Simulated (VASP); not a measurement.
# GaS in VASP: further runs

Aim: see how the results for GaS move with the level of theory and the settings. Levels: PBE+D3(BJ), PBE. Tasks: relaxation of shape and atoms at fixed volume, single point.

Everything below comes from runs of VASP 6.6.1. Logs are shortened: lines on timing, memory, paths and dates and some standing lists are left out, and cuts for length are marked.

## 1. Starting point

The cell holds a slab with vacuum, 8 atoms: a = 3.585 Å, b = 3.585 Å, c = 30.400 Å, α = 90.00°, β = 90.00°, γ = 120.00°.

## 2. Relaxation of shape and atoms at fixed volume, PBE+D3(BJ)

Input file INCAR:

```
PREC = Accurate
ENCUT = 520
EDIFF = 1E-7
ISMEAR = 0
SIGMA = 0.05
LREAL = F
LASPH = T
NELM = 60
ALGO = Fast
ISIF = 4
LWAVE = F
LCHARG = F
LDIPOL = T
IDIPOL = 3
DIPOL = 0.5 0.5 0.500
GGA = PE
IVDW = 12
IBRION = 2
NSW = 100
EDIFFG = -0.003
```

Input file KPOINTS:

```
Automatic mesh
0
Gamma
  12 12 1
```

Input file POSCAR:

```
GaS
1.0
    3.5850000000      0.0000000000      0.0000000000
   -1.7925000000      3.1047010700      0.0000000000
    0.0000000000      0.0000000000     30.3999999760
Ga S
4 4
Direct
    0.3333333330      0.6666666670      0.3317434209
    0.3333333330      0.6666666670      0.4133223682
    0.6666666670      0.3333333330      0.5866776318
    0.6666666670      0.3333333330      0.6682565791
    0.6666666670      0.3333333330      0.2960526318
    0.6666666670      0.3333333330      0.4490131574
    0.3333333330      0.6666666670      0.5509868426
    0.3333333330      0.6666666670      0.7039473682
```

Potentials or basis: VASP PAW PBE potentials, release 64 (Ga_d, S).

Launch:

```
> cat potpaw_PBE.64/Ga_d/POTCAR potpaw_PBE.64/S/POTCAR > POTCAR
> mpirun -np 1 vasp_std > vasp.out
```

OUTCAR:

```text
PREC = Accurate
   ENCUT = 520
   EDIFF = 1E-7
   ISMEAR = 0
   LREAL = F
   LASPH = T
   NELM = 60
   ISIF = 4
   GGA = PE
   IVDW = 12
   IBRION = 2
   NSW = 100
   EDIFFG = -0.003
 IVDW          = 12

 ion  position               nearest neighbor table
   1  0.333  0.667  0.332-   5 2.34   5 2.34   5 2.34   2 2.48
   2  0.333  0.667  0.413-   6 2.34   6 2.34   6 2.34   1 2.48
   3  0.667  0.333  0.587-   7 2.34   7 2.34   7 2.34   4 2.48
   4  0.667  0.333  0.668-   8 2.34   8 2.34   8 2.34   3 2.48
   5  0.667  0.333  0.296-   1 2.34   1 2.34   1 2.34
   6  0.667  0.333  0.449-   2 2.34   2 2.34   2 2.34
   7  0.333  0.667  0.551-   3 2.34   3 2.34   3 2.34
   8  0.333  0.667  0.704-   4 2.34   4 2.34   4 2.34

  LATTYP: Found a hexagonal cell.
 ALAT       =     3.5850000000
 C/A-ratio  =     8.4797768413

  Lattice vectors:

 A1 = (   3.5850000000,   0.0000000000,   0.0000000000)
 A2 = (  -1.7925000000,   3.1047010700,   0.0000000000)
 A3 = (   0.0000000000,   0.0000000000,  30.3999999760)

Analysis of symmetry for initial positions (statically):
=====================================================================
 Subroutine PRICEL returns:
 Original cell was already a primitive cell.

 Routine SETGRP: Setting up the symmetry group for a
 hexagonal supercell.

 Subroutine GETGRP returns: Found 12 space group operations
 (whereof 12 operations were pure point group operations)
 out of a pool of 24 trial point group operations.

The static configuration has the point symmetry D_3d.

Analysis of symmetry for dynamics (positions and initial velocities):
=====================================================================
 Subroutine PRICEL returns:
 Original cell was already a primitive cell.

 Routine SETGRP: Setting up the symmetry group for a
 hexagonal supercell.

 Subroutine GETGRP returns: Found 12 space group operations
 (whereof 12 operations were pure point group operations)
 out of a pool of 24 trial point group operations.

The dynamic configuration has the point symmetry D_3d.

 Subroutine INISYM returns: Found 12 space group operations
 (whereof 12 operations are pure point group operations),
 and found     1 'primitive' translations

----------------------------------------------------------------------------------------

                                     Primitive cell

  volume of cell :     338.3627

  direct lattice vectors                    reciprocal lattice vectors
     3.585000000  0.000000000  0.000000000     0.278940028  0.161046100  0.000000000
    -1.792500000  3.104701070  0.000000000     0.000000000  0.322092201  0.000000000
     0.000000000  0.000000000 30.399999976     0.000000000  0.000000000  0.032894737

  length of vectors
     3.585000000  3.584999998 30.399999976     0.322092200  0.322092201  0.032894737

  position of ions in fractional coordinates (direct lattice)
     0.333333333  0.666666667  0.331743421
     0.333333333  0.666666667  0.413322368
     0.666666667  0.333333333  0.586677632
     0.666666667  0.333333333  0.668256579
     0.666666667  0.333333333  0.296052632
     0.666666667  0.333333333  0.449013157
     0.333333333  0.666666667  0.550986843
     0.333333333  0.666666667  0.703947368

  ion indices of the primitive-cell ions
   primitive index   ion index
                 1           1
                 2           2
                 3           3
                 4           4
                 5           5
                 6           6
                 7           7
                 8           8

----------------------------------------------------------------------------------------

 KPOINTS: Automatic mesh

Automatic generation of k-mesh.
 Grid dimensions read from file:
 generate k-points for:   12   12    1

 Generating k-lattice:

  Cartesian coordinates                     Fractional coordinates (reciprocal lattice)
     0.023245002  0.013420508  0.000000000     0.083333333  0.000000000  0.000000000
     0.000000000  0.026841017  0.000000000     0.000000000  0.083333333  0.000000000
     0.000000000  0.000000000  0.032894737     0.000000000  0.000000000  1.000000000

  Length of vectors
     0.026841017  0.026841017  0.032894737

  Shift w.r.t. Gamma in fractional coordinates (k-lattice)
     0.000000000  0.000000000  0.000000000

 Subroutine IBZKPT returns following result:
 ===========================================

 Found     19 irreducible k-points:

 Following reciprocal coordinates:
            Coordinates               Weight
  0.000000  0.000000  0.000000      1.000000
  0.083333  0.000000  0.000000      6.000000
  0.166667  0.000000  0.000000      6.000000
  0.250000 -0.000000  0.000000      6.000000
  0.333333 -0.000000  0.000000      6.000000
  0.416667 -0.000000  0.000000      6.000000
[... 11 lines left out ...]
  0.333333  0.250000  0.000000     12.000000
  0.333333  0.333333  0.000000      2.000000
   k-points           NKPTS =     19   k-points in BZ     NKDIM =     19   number of bands    NBANDS=     45
   number of dos      NEDOS =    301   number of ions     NIONS =      8
   total plane-waves  NPLWV = 188160
   dimension x,y,z NGX =    28 NGY =   28 NGZ =  240
   dimension x,y,z NGXF=    56 NGYF=   56 NGZF=  480
   ions per type =               4   4
   NGX,Y,Z   is equivalent  to a cutoff of  12.98, 12.98, 13.12 a.u.
   NGXF,Y,Z  is equivalent  to a cutoff of  25.97, 25.97, 26.25 a.u.
 SYSTEM =  unknown system
   PREC   = accura    normal or accurate (medium, high low for compatibility)
   ISTART =      0    job   : 0-new  1-cont  2-samecut
   ICHARG =      2    charge: 1-file 2-atom 10-const
   ISPIN  =      1    spin polarized calculation?
   LNONCOLLINEAR =      F non collinear calculations
   LSORBIT =      F    spin-orbit coupling
   LASPH  =      T    aspherical Exc in radial PAW
   ENCUT  =  520.0 eV  38.22 Ry    6.18 a.u.   6.67  6.67 56.52*2*pi/ulx,y,z
   NELM   =     60;   NELMIN=  2; NELMDL= -5     # of ELM steps
   EDIFF  = 0.1E-06   stopping-criterion for ELM
   LREAL  =      F    real-space projection
   EDIFFG = -.3E-02   stopping-criterion for IOM
   NSW    =    100    number of steps for IOM
   IBRION =      2    ionic relax: 0-MD 1-quasi-New 2-CG
   NFREE  =      1    steps in history (QN), initial steepest desc. (CG)
   ISIF   =      4    stress and relaxation
   ISYM   =      2    0-nonsym 1-usesym 2-fastsym
   POTIM  = 0.5000    time-step for ionic-motion
   TEBEG  =    0.0;   TEEND  =   0.0 temperature during run
   PSTRESS=    0.0 pullay stress
   NELECT =      76.0000    total number of electrons
   NUPDOWN=      -1.0000    fix difference up-down
   EMIN   =  10.00;   EMAX   =-10.00  energy-range for DOS
   EFERMI =   0.00;   METHOD = LEGACY
   ISMEAR =     0;   SIGMA  =   0.05  broadening in eV -4-tet -1-fermi 0-gaus
   EFERMI_NEDOS =   21; number of points for ismear=-14 and -15
   IALGO  =     68    algorithm
   IMIX   =      4    mixing-type and parameters
     AMIX     =   0.40;   BMIX     =  1.00
     AMIX_MAG =   1.60;   BMIX_MAG =  1.00
  volume/ion in A,a.u.               =      42.30       285.42
  Fermi-wavevector in a.u.,A,eV,Ry     =   0.995142  1.880546 13.473961  0.990308
  Thomas-Fermi vector in A             =   2.127142
   LORBIT       =      0    0 simple, 1 ext, 2 COOP (PROOUT), +10 PAW based schemes
   GGA     = PE    functional components
   LHFCALC =     F    Hartree Fock is set to
   AEXX    =    0.0000 exact exchange contribution
   IVDW    =    12    specifies the selected vdW correction
   LEPSILON=     F    determine dielectric tensor
   LRPA    =     F    only Hartree local field effects (RPA)
 conjugate gradient relaxation of ions
 non-spin polarized calculation
 RMM-DIIS sequential band-by-band and
 Gauss-broadening in eV      SIGMA  =   0.05
  energy-cutoff  :      520.00
  volume of cell :      338.36
 maximum number of plane-waves:      9209
 NGX is ok and might be reduce to    28
   NGX = 13   NGY = 13   NGZ =113

 dipolmoment           0.000000      0.000000      0.000000 electrons x Angstroem

--------------------------------------- Ionic step        1  -------------------------------------------

 number of electron      76.0000003 magnetization

 Free energy of the ion-electron system (eV)
  ---------------------------------------------------
  ext. energy  EPLUGINS =         0.00000000
  ---------------------------------------------------
  free energy    TOTEN  =       -33.25277189 eV

  energy without entropy =      -33.25277189  energy(sigma->0) =      -33.25277189

------------------------ aborting loop because EDIFF is reached ----------------------------------------

 Edisp (eV)   -1.92612

 E8    (eV) :    -0.8233
[... 123 lines left out ...]
  FREE ENERGIE OF THE ION-ELECTRON SYSTEM (eV)
  ---------------------------------------------------
  free  energy   TOTEN  =       -35.1863395286 eV

  energy  without entropy=      -35.1863395286  energy(sigma->0) =      -35.18633953

[... ionic steps 4 to 14 ...]

--------------------------------------- Ionic step       15  -------------------------------------------

 number of electron      76.0000004 magnetization

------------------------ aborting loop because EDIFF is reached ----------------------------------------
[... 81 lines left out ...]
  FREE ENERGIE OF THE ION-ELECTRON SYSTEM (eV)
  ---------------------------------------------------
  free  energy   TOTEN  =       -35.1866136189 eV

  energy  without entropy=      -35.1866136189  energy(sigma->0) =      -35.18661362

 dipolmoment           0.000000     -0.000000     -0.000000 electrons x Angstroem

--------------------------------------- Ionic step       17  -------------------------------------------

 number of electron      76.0000004 magnetization

 dipolmoment          -0.000000      0.000000      0.000000 electrons x Angstroem

 Free energy of the ion-electron system (eV)
  ---------------------------------------------------
  ext. energy  EPLUGINS =         0.00000000
  ---------------------------------------------------
  free energy    TOTEN  =       -33.25977827 eV

  energy without entropy =      -33.25977827  energy(sigma->0) =      -33.25977827

 E-fermi :  -0.8720     XC(G=0):  -5.1572

 val. band max:       -1.1066820738   @ k =   0.0833   0.0000   0.0000
 cond. band min:       0.9950801194   @ k =   0.5000  -0.0000   0.0000
 fundamental gap:      2.1017621932
 Fermi energy:        -0.8719779498

 k-point     1 :       0.0000    0.0000    0.0000
  band No.  band energies     occupation
      1     -15.6670      2.00000
      2     -15.6653      2.00000
      3     -15.5399      2.00000
      4     -15.5399      2.00000
      5     -15.5398      2.00000
      6     -15.5398      2.00000
[... 901 lines left out ...]
     44       3.6015      0.00000
     45       4.0673      0.00000

------------------------ aborting loop because EDIFF is reached ----------------------------------------

 vacuum level on the upper side and lower side of the slab       (xc-potential included)        -0.009        -0.009

 Edisp (eV)   -1.92684

 E8    (eV) :    -0.8239

  FORCE on cell =-STRESS in cart. coord.  units (eV):
  Direction    XX          YY          ZZ          XY          YZ          ZX
  --------------------------------------------------------------------------------------
  -------------------------------------------------------------------------------------
  Total      -0.01902    -0.01902    -0.02457     0.00000     0.00000    -0.00000
  in kB      -0.09008    -0.09008    -0.11636     0.00000     0.00000    -0.00000
  external pressure =       -0.10 kB  Pullay stress =        0.00 kB
[... 23 lines left out ...]
  FREE ENERGIE OF THE ION-ELECTRON SYSTEM (eV)
  ---------------------------------------------------
  free  energy   TOTEN  =       -35.1866137847 eV

  energy  without entropy=      -35.1866137847  energy(sigma->0) =      -35.18661378

 reached required accuracy - stopping structural energy minimisation

 vacuum level on the upper side and lower side of the slab         4.826         4.826
```

Run time: 55 min. Hardware: 1 thread of Intel Xeon Platinum 8488C (Sapphire Rapids), shared host; peak memory 0.63 GiB.

Results:

- Free energy: -35.1866 eV
- Energy gained by relaxing: 1.0 meV/atom
- Ionic steps: 17
- Band gap on the k mesh: 2.10 eV, indirect (least direct gap 2.23 eV)
- Dispersion energy per atom: -0.241 eV

Forces on the atoms (eV/Å):
```
Ga   0.000  0.000 -0.003
Ga   0.000  0.000  0.000
Ga   0.000  0.000  0.000
Ga   0.000  0.000  0.003
S    0.000  0.000  0.001
S    0.000  0.000 -0.002
S    0.000  0.000  0.002
S    0.000  0.000 -0.001
```

Step by step:
```
step  energy change (eV)  largest force (eV/Å)  pressure (GPa)
   1              0.0000                0.2840            0.03
   2             -0.0066                0.0937           -0.11
   3             -0.0074                0.0339           -0.08
   4             -0.0074                0.0353           -0.08
   5             -0.0075                0.0199           -0.07
   6             -0.0076                0.0106           -0.06
   7             -0.0076                0.0101           -0.05
   8             -0.0076                0.0122           -0.04
   9             -0.0076                0.0164           -0.03
  10             -0.0077                0.0083           -0.03
  11             -0.0077                0.0085           -0.03
  12             -0.0077                0.0194           -0.02
  13             -0.0077                0.0110           -0.02
  14             -0.0077                0.0061           -0.02
  15             -0.0077                0.0039           -0.01
  16             -0.0077                0.0031           -0.01
  17             -0.0077                0.0029           -0.01
```

Final structure:
```
Ga S
1.0
     3.58910    0.00000    0.00000
    -1.79455    3.10825    0.00000
     0.00000    0.00000   30.33059
Ga S
4 4
Direct
  0.33333 0.66667 0.33213
  0.33333 0.66667 0.41290
  0.66667 0.33333 0.58710
  0.66667 0.33333 0.66787
  0.66667 0.33333 0.29605
  0.66667 0.33333 0.44885
  0.33333 0.66667 0.55115
  0.33333 0.66667 0.70395
```

Levels at points of the mesh, in eV from the valence-band top:
| k point | band 35 | band 36 | band 37 | band 38 | band 39 | band 40 | band 41 | band 42 |
| --- | --- | --- | --- | --- | --- | --- | --- | --- |
| (0.00, 0.00, 0.00) | -1.01 | -1.01 | -0.73 | -0.03 | 2.20 | 2.58 | 3.31 | 3.41 |
| (0.50, 0.00, 0.00) | -2.17 | -2.06 | -1.66 | -1.39 | 2.10 | 2.25 | 2.40 | 2.64 |

## 3. Single point, PBE

Input file INCAR:

```
PREC = Accurate
ENCUT = 520
EDIFF = 1E-7
ISMEAR = 0
SIGMA = 0.05
LREAL = False
LASPH = True
NELM = 60
ALGO = Fast
ISIF = 2
LWAVE = False
LCHARG = False
LDIPOL = True
IDIPOL = 3
DIPOL = 0.5 0.5 0.500
GGA = PE
NBANDS = 48
LVHAR = True
LVACPOTAV = True
```

Input file KPOINTS:

```
Automatic mesh
0
Gamma
  18 18 1
```

Input file POSCAR:

```
GaS                                     
1.0
    3.5890998265     -0.0000000000      0.0000000000
   -1.7945499132      3.1082516239      0.0000000000
   -0.0000000000      0.0000000000     30.3305878412
  Ga              S             
     4     4
Direct
     0.3333333329999988    0.6666666670000012    0.3321348615746102
     0.3333333329999988    0.6666666670000012    0.4128980082686711
     0.6666666670000012    0.3333333329999988    0.5871019917313289
     0.6666666670000012    0.3333333329999988    0.6678651384253899
     0.6666666670000012    0.3333333329999988    0.2960529586706778
     0.6666666670000012    0.3333333329999988    0.4488451219112820
     0.3333333329999988    0.6666666670000012    0.5511548780887182
     0.3333333329999988    0.6666666670000012    0.7039470413293223
```

Potentials or basis: VASP PAW PBE potentials, release 64 (Ga_d, S).

Launch:

```
> cat potpaw_PBE.64/Ga_d/POTCAR potpaw_PBE.64/S/POTCAR > POTCAR
> mpirun -np 1 vasp_std > vasp.out
```

It took 26 min on 1 thread of Intel Xeon Platinum 8488C (Sapphire Rapids), shared host; peak memory 0.73 GiB.

Results (log left out):

```yaml
Free_energy: -33.2598 eV
Largest_force: 0.081 eV/Å
Band_gap_on_the_k_mesh: 2.10 eV, indirect (least direct gap 2.23 eV)
Ionisation_potential_of_the_upper_face: 5.94 eV
```

Forces on the atoms (eV/Å):
```
Ga   0.000  0.000 -0.066
Ga   0.000  0.000  0.001
Ga   0.000  0.000 -0.001
Ga   0.000  0.000  0.066
S    0.000  0.000 -0.081
S    0.000  0.000 -0.015
S    0.000  0.000  0.015
S    0.000  0.000  0.081
```

Levels at points of the mesh, in eV from the valence-band top:
```
           k point  band 35  band 36  band 37  band 38  band 39  band 40  band 41  band 42
(0.00, 0.00, 0.00)    -1.01    -1.01    -0.73    -0.03     2.20     2.58     3.31     3.41
(0.50, 0.00, 0.00)    -2.17    -2.06    -1.66    -1.39     2.10     2.25     2.40     2.64
```

PBE gaps usually lie below the measured ones, often by a third to a half.

(Continued in part 2 of 3.)
